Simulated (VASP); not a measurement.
The system is ScAs.

```xyz
2
Lattice="0.0000 2.7320 2.7320 2.7320 0.0000 2.7320 2.7320 2.7320 0.0000" Properties=species:S:1:pos:R:3 pbc="T T T"
Sc    0.0000    0.0000    0.0000
As    2.7320    2.7320    2.7320
```

| Item | Value |
| --- | --- |
| Program | VASP 6.6.1 |
| Task | relaxation of cell and atoms |
| Functional | LDA |
| Potentials or basis | VASP PAW LDA potentials, release 64 (Sc_sv, As) |
| Cutoff | 600 eV |
| k mesh | 7 × 7 × 7 |
| Occupations | gaussian, width 0.05 eV |
| Spin | no spin polarisation |

At the start: pressure -4.9 GPa; volume 20.39 Å³/atom.

Task: Where does the relaxation end?

Result: Over 3 steps the energy falls by 17.5 meV/atom and the volume is 19.29 Å³/atom (-5.4 %); space group Fm-3m (No. 225, to 0.05 Å).

The path:
```csv
step,energy change (eV),largest force (eV/Å),pressure (GPa),volume (Å³)
1,0.0000,0.0000,-4.86,40.78
2,-0.0205,0.0000,3.64,37.24
3,-0.0351,0.0000,-0.02,38.57
```

Final structure:
```
Sc As
1.0
     0.00000    2.68172    2.68172
     2.68172    0.00000    2.68172
     2.68172    2.68172    0.00000
Sc As
1 1
Direct
  0.00000 0.00000 0.00000
  0.50000 0.50000 0.50000
```

The LDA cell relaxation behind this (2 atoms in its input) took 28 s (wall time) on one MPI rank of Intel Xeon Platinum 8259CL (Skylake/Cascade Lake). Launch command: `mpirun -np 1 vasp_std > vasp.out`. The host was shared with other jobs, which can slow a run.
